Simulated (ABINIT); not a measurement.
# ZrO2 (P4_2/nmc) in ABINIT: notebook

One crystal, ZrO2, is run at these levels: PBE; tasks: band structure.

Everything below comes from runs of ABINIT 10.8.3 (patched build). Logs are shortened: lines on timing, memory, paths and dates and some standing lists are left out, and cuts for length are marked. The log counts tension as positive stress, the text compression.

### 1 The structure

Symmetry: P4_2/nmc, No. 137, tetragonal system. The conventional cell has a = 3.596 Å, b = 3.596 Å, c = 5.177 Å, α = 90.00°, β = 90.00°, γ = 90.00°. Around Zr (site symmetry -4m2) lie 8 O at 2.08 to 2.37 Å. Around O (site symmetry 2mm) lie 4 Zr at 2.08 to 2.37 Å.

### 2 Band structure, PBE

The input, run.abi:

```
ndtset 2

pp_dirpath "./"
pseudos "Zr.upf, O.upf"

acell 3*1.0
rprim
     6.7956441168     0.0000000000     0.0000000000
     0.0000000000     6.7956441168     0.0000000000
     0.0000000000     0.0000000000     9.7831121472
ntypat 2
znucl 40 8
natom 6
typat 1 1 2 2 2 2
xred
     0.5000000000     0.5000000000     0.5000000000
     0.0000000000     0.0000000000     0.0000000000
     0.5000000000     0.0000000000     0.7970000000
     0.5000000000     0.0000000000     0.2970000000
     0.0000000000     0.5000000000     0.7030000000
     0.0000000000     0.5000000000     0.2030000000

ecut 42.0

ixc 11

occopt 3
tsmear 0.00183747

nstep 100

iomode 3
prtwf 0
prteig 0
prtebands 0
enunit 1
prtden1 1
prtvha1 1
prtvclmb1 1
prtpot1 1
prtelf1 1

kptopt1 1
ngkpt1 7 7 5
nshiftk1 1
shiftk1 0.0 0.0 0.0
nband1 29
tolvrs1 1.0e-10

iscf2 -2
getden2 1
nband2 35
nbdbuf2 4
tolwfr2 1.0e-11
kptopt2 -7
ndivsm2 6
prteig2 1
prtvol2 -3
kptbounds2
     0.0000000000     0.0000000000     0.0000000000
     0.0000000000     0.5000000000     0.0000000000
     0.5000000000     0.5000000000     0.0000000000
     0.0000000000     0.0000000000     0.0000000000
     0.0000000000     0.0000000000     0.5000000000
     0.0000000000     0.5000000000     0.5000000000
     0.5000000000     0.5000000000     0.5000000000
     0.0000000000     0.0000000000     0.5000000000
```

Potentials or basis: PseudoDojo NC SR PBE v0.4.1 standard.

On the command line:

```sh
$ abinit run.abi > log 2>&1
```

run.abo:

```text
.Version 10.8.3 of ABINIT
 DATASET    1 : space group P4_2/n m c (#137); Bravais tP (primitive tetrag.)
================================================================================
 Values of the parameters that define the memory need for DATASET  1.
     intxc =       0    ionmov =       0      iscf =       7    lmnmax =       6
     lnmax =       6     mgfft =      60  mpssoang =       3    mqgrid =    3001
     natom =       6  nloc_mem =       1    nspden =       1   nspinor =       1
    nsppol =       1      nsym =      16    n1xccc =    2501    ntypat =       2
    occopt =       3   xclevel =       2
       mpw =        5898          nfft =       96000          nkpt =          30
================================================================================
================================================================================

 DATASET    2 : space group P4_2/n m c (#137); Bravais tP (primitive tetrag.)
================================================================================
 Values of the parameters that define the memory need for DATASET  2.
     intxc =       0    ionmov =       0      iscf =      -2    lmnmax =       6
     lnmax =       6     mgfft =      60  mpssoang =       3    mqgrid =    3001
     natom =       6  nloc_mem =       1    nspden =       1   nspinor =       1
    nsppol =       1      nsym =      16    n1xccc =    2501    ntypat =       2
    occopt =       3   xclevel =       2
       mpw =        5912          nfft =       96000          nkpt =          67
================================================================================
================================================================================

--------------------------------------------------------------------------------
------------- Echo of variables that govern the present computation ------------
--------------------------------------------------------------------------------
 -outvars: echo values of preprocessed input variables --------
            acell      1.0000000000E+00  1.0000000000E+00  1.0000000000E+00 Bohr
              amu      9.12240000E+01  1.59994000E+01
             ecut      4.20000000E+01 Hartree
           enunit           1
           getden1          0
           getden2          1
             iscf1          7
             iscf2         -2
              ixc          11
           jdtset        1    2
           kptopt1          1
           kptopt2         -7
         kptrlatt        7    0    0      0    7    0      0    0    5
          kptrlen1     4.75695088E+01
          kptrlen2     3.00000000E+01
            natom           6
            nband1         29
            nband2         35
           nbdbuf1          0
           nbdbuf2          4
           ndtset           2
           ndivsm1          0
           ndivsm2          6
            ngfft          40      40      60
             nkpt1         30
             nkpt2         67
            nstep         100
             nsym          16
           ntypat           2
           occopt           3
        prtebands           0
           prteig1          0
           prteig2          1
           prtelf1          1
           prtelf2          0
           prtpot1          1
           prtpot2          0
         prtvclmb1          1
         prtvclmb2          0
           prtvha1          1
           prtvha2          0
           prtvol1          0
           prtvol2         -3
            prtwf           0
            rprim      6.7956441168E+00  0.0000000000E+00  0.0000000000E+00
                       0.0000000000E+00  6.7956441168E+00  0.0000000000E+00
                       0.0000000000E+00  0.0000000000E+00  9.7831121472E+00
           shiftk1     0.00000000E+00  0.00000000E+00  0.00000000E+00
           shiftk2     5.00000000E-01  5.00000000E-01  5.00000000E-01
          spgroup         137
           tolvrs1     1.00000000E-10
           tolvrs2     0.00000000E+00
           tolwfr1     0.00000000E+00
           tolwfr2     1.00000000E-11
           tsmear      1.83747000E-03 Hartree
            typat      1  1  2  2  2  2
           xangst      1.7980499988E+00  1.7980499988E+00  2.5884999982E+00
                       0.0000000000E+00  0.0000000000E+00  0.0000000000E+00
[... 1060 lines left out ...]
 -6.5207E-01 -6.5207E-01 -3.3034E-01 -3.3034E-01 -3.0126E-01 -3.0126E-01
  1.3655E-01  1.3655E-01  1.4336E-01  1.4336E-01  1.6527E-01  1.6527E-01
  1.8268E-01  1.8268E-01  2.6182E-01  2.6182E-01  2.7929E-01  2.7929E-01
  4.4913E-01  4.4913E-01  4.6990E-01  4.6990E-01  5.8912E-01  5.8912E-01
  5.9874E-01  5.9874E-01  6.0161E-01  6.0161E-01  6.1646E-01

--- !ResultsGS
iteration_state: {dtset: 2, }
comment   : Summary of ground state results
lattice_vectors:
- [  6.7956441,   0.0000000,   0.0000000, ]
- [  0.0000000,   6.7956441,   0.0000000, ]
- [  0.0000000,   0.0000000,   9.7831121, ]
lattice_lengths: [   6.79564,    6.79564,    9.78311, ]
lattice_angles: [ 90.000,  90.000,  90.000, ] # degrees, (23, 13, 12)
lattice_volume:   4.5179174E+02
convergence: {deltae:  0.000E+00, res2:  0.000E+00, residm:  9.986E-12, diffor:  0.000E+00, }
etotal    :  -1.67819770E+02
entropy   :   0.00000000E+00
fermie    :   3.65583387E-01
cartesian_stress_tensor: null
pressure_GPa: null
xred      :
- [  5.0000E-01,   5.0000E-01,   5.0000E-01, Zr]
- [  0.0000E+00,   0.0000E+00,   0.0000E+00, Zr]
- [  5.0000E-01,   0.0000E+00,   7.9700E-01,  O]
- [  5.0000E-01,   0.0000E+00,   2.9700E-01,  O]
- [  0.0000E+00,   5.0000E-01,   7.0300E-01,  O]
- [  0.0000E+00,   5.0000E-01,   2.0300E-01,  O]
cartesian_forces: null
force_length_stats: {min: null, max: null, mean: null, }
...

 Integrated electronic density in atomic spheres:
 ------------------------------------------------
 Atom  Sphere_radius  Integrated_density
    1        2.00000          8.25410262
    2        2.00000          8.25410262
    3        2.00000          6.33892844
    4        2.00000          6.33892844
    5        2.00000          6.33892844
    6        2.00000          6.33892844
================================================================================

 ----iterations are completed or convergence reached----

 Mean square residual over all n,k,spin=   49.114E-13; max=  99.860E-13
 reduced coordinates (array xred) for    6 atoms
       0.500000000000      0.500000000000      0.500000000000
       0.000000000000      0.000000000000      0.000000000000
       0.500000000000      0.000000000000      0.797000000000
       0.500000000000      0.000000000000      0.297000000000
       0.000000000000      0.500000000000      0.703000000000
       0.000000000000      0.500000000000      0.203000000000

 cartesian coordinates (angstrom) at end:
    1      1.79804999878898     1.79804999878898     2.58849999824721
    2      0.00000000000000     0.00000000000000     0.00000000000000
    3      1.79804999878898     0.00000000000000     4.12606899720605
    4      1.79804999878898     0.00000000000000     1.53756899895884
    5      0.00000000000000     1.79804999878898     3.63943099753558
    6      0.00000000000000     1.79804999878898     1.05093099928837
 length scales=  1.000000000000  1.000000000000  1.000000000000 bohr
              =  0.529177210544  0.529177210544  0.529177210544 angstroms
 Eigenvalues (   eV  ) for nkpt=  67  k points:
 kpt#   1, nband= 35, wtk=  1.00000, kpt=  0.0000  0.0000  0.0000 (reduced coord)
 -39.80257  -39.74730  -18.36836  -17.82467  -17.82467  -17.70088  -17.66968  -17.66968
  -9.90513   -8.66583   -7.98625   -7.66872    2.63778    2.96506    3.10474    3.10474
   5.17240    5.17240    6.35060    6.35060    7.08918    7.51417    7.51417    7.51470
  11.65101   12.17006   12.75745   12.90746   14.26669   14.62425   15.63566   15.63566
  17.33567   17.33567   17.66743
 kpt#   2, nband= 35, wtk=  1.00000, kpt=  0.0000  0.0556  0.0000 (reduced coord)
 -39.80165  -39.74721  -18.36141  -17.83887  -17.82297  -17.70192  -17.68562  -17.67031
  -9.87465   -8.65203   -7.99275   -7.68257    2.61180    2.97967    3.12514    3.21334
   5.13185    5.17152    6.32110    6.34488    7.07627    7.45059    7.49875    7.52271
  11.70938   12.19538   12.74371   12.91056   14.28050   14.70036   15.57112   15.64170
  17.26456   17.32151   17.63042
 kpt#   3, nband= 35, wtk=  1.00000, kpt=  0.0000  0.1111  0.0000 (reduced coord)
 -39.79896  -39.74700  -18.34092  -17.87811  -17.81794  -17.73105  -17.70670  -17.67224
  -9.78648   -8.61406   -8.01124   -7.72191    2.59620    3.02164    3.18606    3.47148
   5.02097    5.16997    6.23427    6.31953    7.03516    7.27547    7.46851    7.54351
  11.86755   12.25734   12.69982   12.91985   14.32682   14.90602   15.40603   15.66012
[... 371 lines left out ...]
  12.28695   12.28695   12.79272   12.79272   15.50965   15.50965   16.05331   16.05331
  16.57012   16.57013   17.31366
 kpt#  66, nband= 35, wtk=  1.00000, kpt=  0.0417  0.0417  0.5000 (reduced coord)
 -39.77441  -39.77441  -18.06357  -18.06357  -17.75850  -17.75850  -17.74329  -17.74329
  -8.97574   -8.97574   -8.19570   -8.19570    3.71240    3.71240    3.87786    3.87786
   4.55075    4.55075    5.01804    5.01804    7.08378    7.08378    7.55785    7.55785
  12.24026   12.24026   12.78773   12.78773   15.82281   15.82281   16.21504   16.21504
  16.46523   16.46523   16.96139
 kpt#  67, nband= 35, wtk=  1.00000, kpt=  0.0000  0.0000  0.5000 (reduced coord)
 -39.77498  -39.77498  -18.05846  -18.05846  -17.75169  -17.75169  -17.74375  -17.74375
  -8.98914   -8.98914   -8.19770   -8.19770    3.71574    3.71574    3.90109    3.90109
   4.49713    4.49713    4.97090    4.97090    7.12451    7.12451    7.59986    7.59986
  12.22139   12.22139   12.78671   12.78671   16.03064   16.03064   16.29250   16.29250
  16.37056   16.37056   16.77474

== END DATASET(S) ==============================================================
================================================================================

 -outvars: echo values of variables after computation  --------
            acell      1.0000000000E+00  1.0000000000E+00  1.0000000000E+00 Bohr
           etotal1    -1.6781976998E+02
            fcart1    -3.8694438754E-32 -0.0000000000E+00 -3.6140072417E-20
                      -3.8694438754E-32 -0.0000000000E+00 -3.6140072416E-20
                      -3.8694438754E-32 -0.0000000000E+00  9.3539320516E-04
                      -3.8694438754E-32 -0.0000000000E+00  9.3539320516E-04
                       1.9347219377E-31 -0.0000000000E+00 -9.3539320516E-04
                      -3.8694438754E-32 -0.0000000000E+00 -9.3539320516E-04
            rprim      6.7956441168E+00  0.0000000000E+00  0.0000000000E+00
                       0.0000000000E+00  6.7956441168E+00  0.0000000000E+00
                       0.0000000000E+00  0.0000000000E+00  9.7831121472E+00
           strten1    -1.5326249029E-04 -1.5326249029E-04 -1.8576871886E-04
                       0.0000000000E+00  0.0000000000E+00  0.0000000000E+00
           xangst      1.7980499988E+00  1.7980499988E+00  2.5884999982E+00
                       0.0000000000E+00  0.0000000000E+00  0.0000000000E+00
                       1.7980499988E+00  0.0000000000E+00  4.1260689972E+00
                       1.7980499988E+00  0.0000000000E+00  1.5375689990E+00
                       0.0000000000E+00  1.7980499988E+00  3.6394309975E+00
                       0.0000000000E+00  1.7980499988E+00  1.0509309993E+00
             xred      5.0000000000E-01  5.0000000000E-01  5.0000000000E-01
                       0.0000000000E+00  0.0000000000E+00  0.0000000000E+00
                       5.0000000000E-01  0.0000000000E+00  7.9700000000E-01
                       5.0000000000E-01  0.0000000000E+00  2.9700000000E-01
                       0.0000000000E+00  5.0000000000E-01  7.0300000000E-01
                       0.0000000000E+00  5.0000000000E-01  2.0300000000E-01
 Calculation completed.
```

It took 8.6 min on 1 thread of Arm Neoverse V2, shared host; peak memory 0.27 GiB.

What came out:

| Property | Result |
| --- | --- |
| Free energy | -4566.6086 eV |
| Pressure | 4.8 GPa |
| Largest force | 0.048 eV/Å |
| Band gap on the k mesh | 4.03 eV, indirect (least direct gap 4.14 eV) |
| Band gap along the path | 4.02 eV, indirect (least direct gap 4.14 eV) |
| Valence electrons inside the program's atomic spheres | Zr 8.25; O 6.34 |

Forces on the atoms (eV/Å):
```
Zr   0.000  0.000  0.000
Zr   0.000  0.000  0.000
O    0.000  0.000  0.048
O    0.000  0.000  0.048
O    0.000  0.000 -0.048
O    0.000  0.000 -0.048
```

Levels at the corners of the path, in eV from the valence-band top:
```csv
point,band 20,band 21,band 22,band 23,band 24,band 25,band 26,band 27,band 28,band 29
Γ,-1.28,-0.54,-0.12,-0.12,-0.11,4.02,4.54,5.13,5.28,6.64
X,-2.09,-1.44,-1.44,-0.12,-0.12,4.44,4.44,5.38,5.38,6.76
M,-1.12,-0.85,-0.85,-0.30,-0.30,5.13,5.13,5.34,5.34,6.33
Γ,-1.28,-0.54,-0.12,-0.12,-0.11,4.02,4.54,5.13,5.28,6.64
Z,-2.66,-0.50,-0.50,-0.03,-0.03,4.59,4.59,5.16,5.16,8.40
R,-1.85,-1.28,-1.28,-0.90,-0.90,4.57,4.57,4.82,4.82,6.53
A,-1.81,-1.39,-1.39,-0.04,-0.04,5.18,5.18,5.58,5.58,6.55
Z,-2.66,-0.50,-0.50,-0.03,-0.03,4.59,4.59,5.16,5.16,8.40
```

As with any semilocal functional, this PBE gap is likely too small.

### 3 Band structure, PBE

run.abi, as its differences from that of step 2:

```diff
@@ -22,3 +22,3 @@
 
-ecut 42.0
+ecut 46.0
```

Potentials or basis: PseudoDojo NC SR PBE v0.4 stringent.

On the command line:

```sh
$ abinit run.abi > log 2>&1
```

It took 10 min on 1 thread of Arm Neoverse V2, shared host; peak memory 0.31 GiB.

The run converged. Its results:

- Free energy: -4571.3497 eV
- Pressure: 5.0 GPa
- Largest force: 0.045 eV/Å
- Band gap on the k mesh: 4.02 eV, indirect (least direct gap 4.13 eV)
- Band gap along the path: 4.02 eV, indirect (least direct gap 4.13 eV)
- Valence electrons inside the program's atomic spheres: Zr 8.27; O 6.34, 6.33

Forces on the atoms (eV/Å):
```
Zr   0.000  0.000  0.000
Zr   0.000  0.000  0.000
O    0.000  0.000  0.045
O    0.000  0.000  0.045
O    0.000  0.000 -0.045
O    0.000  0.000 -0.045
```

Stress tensor (GPa, compression positive):
```
4.73 0.00 0.00
0.00 4.73 0.00
0.00 0.00 5.68
```

Levels at the corners of the path, in eV from the valence-band top:
| point | band 21 | band 22 | band 23 | band 24 | band 25 | band 26 | band 27 | band 28 |
| --- | --- | --- | --- | --- | --- | --- | --- | --- |
| Γ | -0.54 | -0.12 | -0.12 | -0.11 | 4.02 | 4.54 | 5.12 | 5.27 |
| X | -1.44 | -1.44 | -0.12 | -0.12 | 4.44 | 4.44 | 5.38 | 5.38 |
| M | -0.86 | -0.86 | -0.30 | -0.30 | 5.12 | 5.12 | 5.33 | 5.33 |
| Γ | -0.54 | -0.12 | -0.12 | -0.11 | 4.02 | 4.54 | 5.12 | 5.27 |
| Z | -0.50 | -0.50 | -0.03 | -0.03 | 4.59 | 4.59 | 5.15 | 5.15 |
| R | -1.28 | -1.28 | -0.90 | -0.90 | 4.56 | 4.56 | 4.82 | 4.82 |
| A | -1.39 | -1.39 | -0.03 | -0.03 | 5.17 | 5.17 | 5.58 | 5.58 |
| Z | -0.50 | -0.50 | -0.03 | -0.03 | 4.59 | 4.59 | 5.15 | 5.15 |

Expect the measured gap to be larger: semilocal functionals such as PBE lack the derivative discontinuity.

### 4 Band structure, PBE

run.abi, as its differences from that of step 3:

```diff
@@ -22,3 +22,3 @@
 
-ecut 46.0
+ecut 42.0
```

Potentials or basis: PseudoDojo NC SR PBE v0.5 standard.

On the command line:

```sh
$ abinit run.abi > log 2>&1
```

Wall time 8.5 min (1 thread of Arm Neoverse V2, shared host); peak memory 0.27 GiB.

The run converged. Its results:

```
Free energy                                           : -4566.6086 eV
Pressure                                              : 4.8 GPa
Largest force                                         : 0.048 eV/Å
Band gap on the k mesh                                : 4.03 eV, indirect (least direct gap 4.14 eV)
Band gap along the path                               : 4.02 eV, indirect (least direct gap 4.14 eV)
Valence electrons inside the program's atomic spheres : Zr 8.25; O 6.34
```

Forces on the atoms (eV/Å):
```
Zr   0.000  0.000  0.000
Zr   0.000  0.000  0.000
O    0.000  0.000  0.048
O    0.000  0.000  0.048
O    0.000  0.000 -0.048
O    0.000  0.000 -0.048
```

Stress tensor (GPa, compression positive):
```
4.51 0.00 0.00
0.00 4.51 0.00
0.00 0.00 5.47
```

Levels at the corners of the path, in eV from the valence-band top:
```tsv
point	band 22	band 23	band 24	band 25	band 26	band 27
Γ	-0.12	-0.12	-0.11	4.02	4.54	5.13
X	-1.44	-0.12	-0.12	4.44	4.44	5.38
M	-0.85	-0.30	-0.30	5.13	5.13	5.34
Γ	-0.12	-0.12	-0.11	4.02	4.54	5.13
Z	-0.50	-0.03	-0.03	4.59	4.59	5.16
R	-1.28	-0.90	-0.90	4.57	4.57	4.82
A	-1.39	-0.04	-0.04	5.18	5.18	5.58
Z	-0.50	-0.03	-0.03	4.59	4.59	5.16
```

### 5 Band structure, PBE

run.abi, as its differences from that of step 4:

```diff
@@ -22,3 +22,3 @@
 
-ecut 42.0
+ecut 46.0
```

Potentials or basis: PseudoDojo NC SR PBE v0.5 stringent.

On the command line:

```sh
$ abinit run.abi > log 2>&1
```

It took 10 min on 1 thread of Arm Neoverse V2, shared host; peak memory 0.31 GiB.

Results (log left out):

| Item | Value |
| --- | --- |
| Free energy | -4571.3497 eV |
| Pressure | 5.0 GPa |
| Largest force | 0.045 eV/Å |
| Band gap on the k mesh | 4.02 eV, indirect (least direct gap 4.13 eV) |
| Band gap along the path | 4.02 eV, indirect (least direct gap 4.13 eV) |
| Valence electrons inside the program's atomic spheres | Zr 8.27; O 6.34, 6.33 |

Forces on the atoms (eV/Å):
```
Zr   0.000  0.000  0.000
Zr   0.000  0.000  0.000
O    0.000  0.000  0.045
O    0.000  0.000  0.045
O    0.000  0.000 -0.045
O    0.000  0.000 -0.045
```

Stress tensor (GPa, compression positive):
```
4.73 0.00 0.00
0.00 4.73 0.00
0.00 0.00 5.68
```

Levels at the corners of the path, in eV from the valence-band top:
```
point  band 20  band 21  band 22  band 23  band 24  band 25  band 26  band 27  band 28  band 29
    Γ    -1.28    -0.54    -0.12    -0.12    -0.11     4.02     4.54     5.12     5.27     6.63
    X    -2.10    -1.44    -1.44    -0.12    -0.12     4.44     4.44     5.38     5.38     6.76
    M    -1.12    -0.86    -0.86    -0.30    -0.30     5.12     5.12     5.33     5.33     6.32
    Γ    -1.28    -0.54    -0.12    -0.12    -0.11     4.02     4.54     5.12     5.27     6.63
    Z    -2.66    -0.50    -0.50    -0.03    -0.03     4.59     4.59     5.15     5.15     8.40
    R    -1.86    -1.28    -1.28    -0.90    -0.90     4.56     4.56     4.82     4.82     6.52
    A    -1.82    -1.39    -1.39    -0.03    -0.03     5.17     5.17     5.58     5.58     6.55
    Z    -2.66    -0.50    -0.50    -0.03    -0.03     4.59     4.59     5.15     5.15     8.40
```

PBE gaps usually lie below the measured ones, often by a third to a half.

### 6 The runs side by side

```csv
potentials or basis,cutoff (eV),gap on the mesh (eV),pressure (GPa),largest force (eV/Å)
PseudoDojo NC SR PBE v0.4.1 standard,1143,4.03,4.8,0.05
PseudoDojo NC SR PBE v0.4 stringent,1252,4.02,5.0,0.04
PseudoDojo NC SR PBE v0.5 standard,1143,4.03,4.8,0.05
PseudoDojo NC SR PBE v0.5 stringent,1252,4.02,5.0,0.04
```

Alike in all rows: task band structure; level PBE; no spin polarisation; cell as given; k mesh 7 × 7 × 5; smearing fermi-dirac 0.05 eV.

Total energies depend on the potentials used, so only differences within one code and one set of settings carry meaning.
